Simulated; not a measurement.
## A point defect in HfO2

Method: DFT PBE, scalar-relativistic, plane waves, PAW. (420 eV cutoff, 2×2×2 k-mesh, Gaussian smearing of 0.01 eV, collinear spin)

Host crystal, relaxed:

```yaml
crystal:
  lattice:
    - [3.60430, 0.00000, 0.00000]
    - [0.00000, 3.60430, 0.00000]
    - [0.00000, 0.00000, 5.26397]
  atoms:
    - { symbol: Hf, position: [0.50000, 0.50000, 0.50000] }
    - { symbol: Hf, position: [0.00000, 0.00000, 0.00000] }
    - { symbol: O, position: [0.00000, 0.50000, 0.69325] }
    - { symbol: O, position: [0.50000, 0.00000, 0.80675] }
    - { symbol: O, position: [0.50000, 0.00000, 0.30675] }
    - { symbol: O, position: [0.00000, 0.50000, 0.19325] }
```

Supercell of 24 atoms, rows in host cell vectors: 2 0 0; 0 -2 0; -1 1 -1. Atoms relax at the host's cell from a start displaced at random by 0.06 Å near the defect, so other minima may exist. The cell is small, so energies carry finite-size errors of tenths of an eV. The host's Kohn–Sham gap is 4.67 eV. Atoms are taken from and returned to the elements' standard states.

Spin-orbit coupling is left out, which matters for the bands and energies of heavy elements.

The defect is an interstitial at (0.000, 0.000, 0.500) of the host cell.

| charge | E_f at the valence band top (eV) | moment (μB) | largest move (Å) | atoms near the site |
| --- | --- | --- | --- | --- |
| 0 | 4.92 | 1.00 | 0.76 | 1 O at 1.91 Å, 1 O at 2.11 Å, 1 O at 2.17 Å, 1 O at 2.20 Å, 1 O at 2.31 Å, 1 Hf at 2.55 Å, 1 Hf at 2.56 Å, 1 Hf at 2.58 Å |

Problem. Which element is it? Judge by the nearest distance in charge 0 and covalent radii.
A. Cu
B. Ba
C. B
D. Nb
E. Cs

Solution. A. The nearest neighbour is O at 1.91 Å, and the summed covalent radii with O are 1.50 Å for B, 2.81 Å for Ba, 3.10 Å for Cs, 1.98 Å for Cu, 2.30 Å for Nb, so Cu fits best. Bonds can miss such sums by a tenth of an ångström or more.

This form isn't the usual stable structure of the compound.

Timing: 5 of the runs behind this took 4.2 s to 4.6 min of wall time each (median 16 s), on 1 to 4 threads of Arm Neoverse V2 or Intel Xeon Platinum 8259CL (Skylake/Cascade Lake), where recorded. Among them: PBE single point (24 atoms), 4.2 s on 4 threads; PBE relaxation (25 atoms), 4.6 min on 4 threads. Launch command of the longest: `dft run input.yaml --threads 4 --pin off --max-ram 10240MiB --backend cpu --events-out ev --progress --plain --runs-dir out`. Each time covers all that its run computed. Some machines were shared with other jobs. The program was a development build.
